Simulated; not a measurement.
**NaCNO: a single-point run**

Wanted: a converged single-point run for NaCNO, and a check of what comes out. The structure is shown as the input types it.

Method: DFT, LDA, all-electron PAW with datasets made for the crystal, scalar-relativistic.

## (1) The structure to begin with

Symmetry: R3m, No. 160, trigonal system. Conventional cell: a = 3.673 Å, b = 3.673 Å, c = 15.195 Å, α = 90.00°, β = 90.00°, γ = 120.00°. Na (site symmetry 3m) is surrounded by 3 N at 2.47 Å and 3 O at 2.52 Å. Around C (site symmetry 3m) lie 1 N at 1.19 Å and 1 O at 1.23 Å. N (site symmetry 3m) has 1 C at 1.19 Å as nearest neighbours. O (site symmetry 3m) has 1 C at 1.23 Å as nearest neighbours.

As a file:

```
Na C N O
1.0
     1.83629    1.06018    5.06487
    -1.83629    1.06018    5.06487
     0.00000   -2.12037    5.06487
Na C N O
1 1 1 1
Direct
  0.50524 0.50524 0.50524
  0.00078 0.00078 0.00078
  0.92220 0.92220 0.92220
  0.08178 0.08178 0.08178
```

## (2) Input and run

Input file input.yaml:

```yaml
crystal:
  lattice:
    - [1.8362941924, 1.0601849463, 5.064873833]
    - [-1.8362941924, 1.0601849463, 5.064873833]
    - [0.0, -2.1203698926, 5.064873833]
  atoms:
    - { symbol: Na, position: [0.50524, 0.50524, 0.50524] }
    - { symbol: C, position: [0.000782, 0.000782, 0.000782] }
    - { symbol: "N", position: [0.922202, 0.922202, 0.922202] }
    - { symbol: O, position: [0.081775, 0.081775, 0.081775] }
kpoints:
  mp_grid: { grid: [1, 1, 1] }
scf:
  occupations: { method: fermi_dirac, width: 0.03 }
  max_iter: 50
hamiltonian:
  xc: lda
  pseudopotentials: { kind: all_electron, datasets: crystal }
output:
  forces: true
  stress: true
  eigenvalues: true
  efg: { contact_densities: true }
```

On the command line:

```bash
$ dft run input.yaml --threads 1 --pin off --max-ram 3072MiB --backend cpu --events-out ev --progress --plain --runs-dir out
```

Standard output:

```text
basis.fft_grid_basis auto: the FFT boxes are laid along the combinations [[1, 0, -1], [0, 1, -1], [0, 0, 1]] of the cell's own vectors, 3.673, 3.673 and 5.491 Å long. The dense box has 36×36×54 points. Along the cell's own vectors, as sized, it would have 54×54×54, 2.25 times as many. Of the 6 symmetry operations that the crystal satisfies within crystal.symmetry.tolerance (time reversal apart; of a slab, those that keep its plane) the dense box along the cell's own vectors carries 6, and the one as laid loses 4 of those. basis.fft_grid_basis: typed keeps the cell's own vectors: state it where this run's energies or levels are differenced outside the engine with another run's, or held beside a run that keeps those vectors.
hamiltonian.pseudopotentials.datasets: crystal makes datasets for this crystal and solves the spheres of its atoms anew in each pass: cutoff 880.0 eV, the density's 3520.0 eV; for an error of 0.50 meV an atom under PBE, 2.0 meV for the cell; an energy difference from a run of another recipe may be off by several times the error for the cell, under r2SCAN by more, where some 0.1 meV an atom stays at smaller errors; C in spheres of 0.561 Å, 4 of its electrons in bands, 2 on its site; N in spheres of 0.609 Å, 5 of its electrons in bands; O in spheres of 0.667 Å, 6 of its electrons in bands; Na in spheres of 1.233 Å, 9 of its electrons in bands; only band paths and densities of states list, in semicore columns, the levels of the semicore shells that are solved separately: 1s of C
Engine: dft
Pseudopotentials: kind: all_electron
Pseudopotential: Na, paw, valence charge 9, recommended cutoff 880 eV (normal), Koelling and Harmon's equation, gaussian nucleus
Pseudopotential: C, paw, valence charge 6, recommended cutoff 880 eV (normal), Koelling and Harmon's equation, gaussian nucleus
Pseudopotential: N, paw, valence charge 5, recommended cutoff 880 eV (normal), Koelling and Harmon's equation, gaussian nucleus
Pseudopotential: O, paw, valence charge 6, recommended cutoff 880 eV (normal), Koelling and Harmon's equation, gaussian nucleus
Functional definition: SPW92
  exchange = slater_x
  correlation = pw_c
Crystal: 4 atoms, lattice volume = 59.162 Å³
Basis set: ecut = 880 eV, 3499 PW (Γ), FFT grids on a1−a3, a2−a3, a3
Bands: 16, of which v1, the nominal top of the filled ones, is band 12 counted from 1 (11 counted from 0)
Symmetry: 6 space group operations
Space group: R3m (ITA 160), of the structure as read, at distance tolerance 3.9e-5 Å
k-points: 1
Non-local potential: Na, projectors of the file, l = 0: 2, l = 1: 2
Non-local potential: C, projectors of the file, l = 0: 1, l = 1: 1
Non-local potential: N, projectors of the file, l = 0: 1, l = 1: 1
Non-local potential: O, projectors of the file, l = 0: 1, l = 1: 1
PAW form: soft (Blöchl's): semilocal exchange-correlation on the pseudo side does not see the compensation charge
PAW one-centre angular grid: Na, 110 points (default); XC on its mesh's 1983 points in the sphere
PAW one-centre angular grid: C, 110 points (default); XC on its mesh's 1777 points in the sphere
PAW one-centre angular grid: N, 110 points (default); XC on its mesh's 1791 points in the sphere
PAW one-centre angular grid: O, 110 points (default); XC on its mesh's 1809 points in the sphere
Initial density: superposition of atomic densities (neutral atoms: chi_scale 0, normalization atom)
Initial wavefunctions: pseudopotential atomic-orbital guess
Functional: x = slater, c = lda
iter 1 solved again at ethr=4.72e-2 eV; its pass at ethr=1.00e-1 eV (dr2=1.13e1 eV) is discarded
SCF iter   1: F=—  HF=-8947.551033 eV  |F-HF|=—  |Δ(HF+E_count)|=         —  Δρ=1.36e-1  dr2=1.13e1  ethr=4.72e-2  ⟨swp⟩=2.0  Hψ=86  notcnv=0
preconditioner: auto → none  [insulator: Δε(μ)=6.499 eV  Ē_g=18.307 eV  σ=0.030 eV  W_gap=1.00  n_scr=14 (ndim 8)  ℏωp=22.6 eV  f_vac=0.000  D(μ)=0.00/eV (n_scr^D=0)  ε∞_Penn≈2.5]
SCF iter   2: F=—  HF=-8944.813074 eV  |F-HF|=—  |Δ(HF+E_count)|=    2.74e0  Δρ=9.64e-2  dr2=5.18e0  ethr=4.70e-2  ⟨swp⟩=3.0  Hψ=43  notcnv=0
SCF iter   3: F=—  HF=-8944.025561 eV  |F-HF|=—  |Δ(HF+E_count)|=   7.88e-1  Δρ=4.08e-2  dr2=1.33e0  ethr=2.16e-2  ⟨swp⟩=3.0  Hψ=38  notcnv=0
iter 4 solved again at ethr=5.47e-4 eV; its pass at ethr=5.53e-3 eV (dr2=1.31e-1 eV) is discarded
SCF iter   4: F=—  HF=-8943.801424 eV  |F-HF|=—  |Δ(HF+E_count)|=   2.24e-1  Δρ=1.57e-2  dr2=1.40e-1  ethr=5.47e-4  ⟨swp⟩=3.0  Hψ=76  notcnv=0
SCF iter   5: F=—  HF=-8943.776476 eV  |F-HF|=—  |Δ(HF+E_count)|=   2.49e-2  Δρ=4.51e-3  dr2=7.74e-3  ethr=5.47e-4  ⟨swp⟩=3.0  Hψ=35  notcnv=0
SCF iter   6: F=—  HF=-8943.778207 eV  |F-HF|=—  |Δ(HF+E_count)|=   1.73e-3  Δρ=1.24e-3  dr2=4.35e-4  ethr=3.23e-5  ⟨swp⟩=4.0  Hψ=37  notcnv=0
SCF iter   7: F=—  HF=-8943.779645 eV  |F-HF|=—  |Δ(HF+E_count)|=   1.44e-3  Δρ=3.26e-4  dr2=3.45e-5  ethr=1.81e-6  ⟨swp⟩=3.0  Hψ=39  notcnv=0
SCF iter   8: F=—  HF=-8943.779657 eV  |F-HF|=—  |Δ(HF+E_count)|=   1.23e-5  Δρ=1.24e-4  dr2=5.16e-6  ethr=1.44e-7  ⟨swp⟩=3.0  Hψ=29  notcnv=0
SCF iter   9: F=—  HF=-8943.779658 eV  |F-HF|=—  |Δ(HF+E_count)|=   1.34e-6  Δρ=2.33e-5  dr2=2.16e-7  ethr=2.15e-8  ⟨swp⟩=3.0  Hψ=33  notcnv=0
SCF iter  10: F=-8943.779658 eV  HF=-8943.779658 eV  |F-HF|=5.19e-8  |Δ(HF+E_count)|=   1.92e-8  Δρ=1.01e-5  dr2=5.52e-8  ethr=9.02e-10  ⟨swp⟩=4.0  Hψ=34  notcnv=0
SCF 1 converged in 10 iterations: F = -8943.779659 eV  dr2 = 5.52e-8
  Residual-converged pass: ⟨swp⟩=4.0  Hψ=45  notcnv=0  max |occ|·‖R‖ = 4.0e-6 eV (tolerance 6.7e-6 eV)  dr2=5.47e-8  dr2_onsite=3.32e-8  max |Δocc| = 0.0e0
SCF converged after 10 iterations
Free energy (F): -8943.779659 eV
Harris-Foulkes:  -8943.779659 eV  (|F-HF|=5.19e-8)
Internal energy: -8943.779659 eV  (E = F + TS)
E sigma→0 (E₀):  -8943.779659 eV
Past the cutoff: the bands carry plane waves up to 1.75 times it, of which those up to 1.5 times it add -0.000121 eV an atom, each by itself; the spheres take 0.000124 eV an atom off the energy for waves past 1.75 times it
By the cutoff:   a pressure is off by up to 0.006 GPa (1.2 times the spheres' own share and the shells' term, over an atom's volume, and 0.004 GPa: a bound that held against runs at twice the plane waves)
Past the cutoffs: a stress includes 0.0026 GPa for waves and charges beyond them, in addition to the slope of what the spheres take
In the spheres:  the bands' charges fall short by 2.0e-6 e at most (sound up to 1e-3), those of shells solved beside the bands by 3.0e-9 e (sound up to 5e-4)
Fermi energy:    3.047249 eV
--- Per-component energies (eV) ---
  The terms above E_closure are by the made datasets' own strengths, without shells solved beside the bands.
--- Forces (eV/Å), atoms counted from 1 ---
  atom   1  Na     0.00000000    -0.00000000     0.08493190
  atom   2  C     -0.00000000     0.00000000    -0.92608402
  atom   3  N      0.00000000    -0.00000000     3.19688925
  atom   4  O      0.00000000     0.00000000    -2.35548377
  max |Σ_I F_I| component: 2.53e-4 eV/Å
--- Stress (GPa, compression-positive) ---
       16.760163       0.000000      -0.000000
        0.000000      16.760163       0.000000
       -0.000000       0.000000     -24.681178
  P = ⅓ Tr σ = 2.9464 GPa (29.464 kbar)
  It holds what live shells' own plane waves past their cutoff add
--- PAW observables at the nuclei: V_zz in 10²¹ V/m², potentials from the cell's mean, atoms counted from 1 ---
  atom   1  Na V_zz =    -0.234338   η = 0.0000   by run symmetry: allowed
            electrostatic potential = -971.874296 V   contact ρ = 5840.019278 e/Å³
  atom   2  C  V_zz =    -2.775202   η = 0.0000   by run symmetry: allowed
            electrostatic potential = -406.325453 V   contact ρ = 851.123114 e/Å³
  atom   3  N  V_zz =    +1.170230   η = 0.0000   by run symmetry: allowed
            electrostatic potential = -507.335959 V   contact ρ = 1388.062997 e/Å³
  atom   4  O  V_zz =   +12.844137   η = 0.0000   by run symmetry: allowed
            electrostatic potential = -613.979881 V   contact ρ = 2121.833200 e/Å³
--- Band table (eV) ---
  k-point 0: bands = ["-47.8887", "-20.4536", "-20.3615", "-20.3615", "-18.8485", "-14.1514", "-5.4099", "-2.6601", "-2.6601", "-1.9543", "1.0243", "1.0243", "5.0494", "9.0130"]
```

Wall time 3.8 s (1 thread of Intel Xeon 6975P-C (Granite Rapids), shared host); peak memory 0.73 GiB.

## (3) A second look at the input

The run converged and reported no error, with warnings (crystal datasets made). It gives a largest force of 3.2 eV/Å, which is large; a structure far from rest gives such values too, whatever the setting.

The suspect setting: kpoints.mp_grid.grid is [1, 1, 1]. One k-point can't sample the Brillouin zone of so small a cell.

Run again and compare: set kpoints.mp_grid.grid to [6, 6, 6].

## (4) A check with that setting changed

Other changes include scf.max_iter.

input.yaml, as its differences from that of step 2:

```diff
@@ -11,6 +11,5 @@
 kpoints:
-  mp_grid: { grid: [1, 1, 1] }
+  mp_grid: { grid: [6, 6, 6] }
 scf:
   occupations: { method: fermi_dirac, width: 0.03 }
-  max_iter: 50
 hamiltonian:
```

On the command line:

```bash
$ dft run input.yaml --threads 1 --pin off --max-ram 3072MiB --backend cpu --events-out ev --progress --plain --runs-dir out
```

The main lines of its log:

```text
[...]
Basis set: ecut = 880 eV, 3499 PW (Γ), FFT grids on a1−a3, a2−a3, a3
[...]
k-points: 32 of 216 (time reversal used)
[...]
SCF iter   1: F=—  HF=-8949.370133 eV  |F-HF|=—  |Δ(HF+E_count)|=         —  Δρ=1.24e-1  dr2=9.13e0  ethr=3.81e-2  ⟨swp⟩=2.0  Hψ=2745  notcnv=0
preconditioner: auto → none  [insulator: Δε(μ)=6.361 eV  Ē_g=18.734 eV  σ=0.030 eV  W_gap=1.00  n_scr=14 (ndim 8)  ℏωp=22.6 eV  f_vac=0.000  D(μ)=0.00/eV (n_scr^D=0)  ε∞_Penn≈2.5]
SCF iter   2: F=—  HF=-8947.434051 eV  |F-HF|=—  |Δ(HF+E_count)|=    1.94e0  Δρ=8.79e-2  dr2=4.15e0  ethr=3.80e-2  ⟨swp⟩=3.9  Hψ=1407  notcnv=0  defer=4
[...]
SCF iter   9: F=—  HF=-8946.537386 eV  |F-HF|=—  |Δ(HF+E_count)|=   1.22e-6  Δρ=2.53e-5  dr2=2.22e-7  ethr=1.20e-8  ⟨swp⟩=3.8  Hψ=1153  notcnv=0  defer=1
SCF iter  10: F=-8946.537386 eV  HF=-8946.537386 eV  |F-HF|=1.67e-8  |Δ(HF+E_count)|=   1.33e-7  Δρ=3.75e-6  dr2=7.29e-9  ethr=9.26e-10  ⟨swp⟩=3.4  Hψ=1078  notcnv=0  defer=1
[...]
SCF converged after 10 iterations
Free energy (F): -8946.537386 eV
[...]
E sigma→0 (E₀):  -8946.537386 eV
[...]
Fermi energy:    2.583539 eV
[...]
  P = ⅓ Tr σ = -4.9673 GPa (-49.673 kbar)
[...]
```

Wall time 22 s (1 thread of Intel Xeon 6975P-C (Granite Rapids), shared host); peak memory 1.2 GiB.

| run | ending | energy change | pressure (GPa) | gap (eV) | force (eV/Å) | cycles | time |
| --- | --- | --- | --- | --- | --- | --- | --- |
| first try | converged | +689.4 meV/atom | 2.9 | 4.03 | 3.20 | 10 | 3.8 s |
| second try | converged | 0 | -5.0 | 4.12 | 0.94 | 10 | 22 s |

## (5) Summary of results

| quantity | value |
| --- | --- |
| first try | converged, 10 SCF cycles |
| fault in the input | one k-point |
| second try | converged, 10 SCF cycles |
| total energy | -8946.5374 eV |
| pressure | -4.97 GPa |
| gap on the mesh | 4.12 eV |
| largest force | 0.944 eV/Å |

**Reading.** Both runs converge, but the first lies +689.4 meV/atom from the second; on mending, the pressure goes from 2.9 to -5.0 GPa, the gap on the mesh goes from 4.03 to 4.12 eV, the largest force goes from 3.20 to 0.94 eV/Å. The second, on usual settings, is the one to trust of the two, though its own convergence isn't tested here. The largest force in the second run is 0.944 eV/Å, so the atoms are not at their relaxed places.

The gaps are Kohn-Sham values of a semilocal functional, not quasiparticle or optical gaps. Such gaps usually fall short of the measured ones.
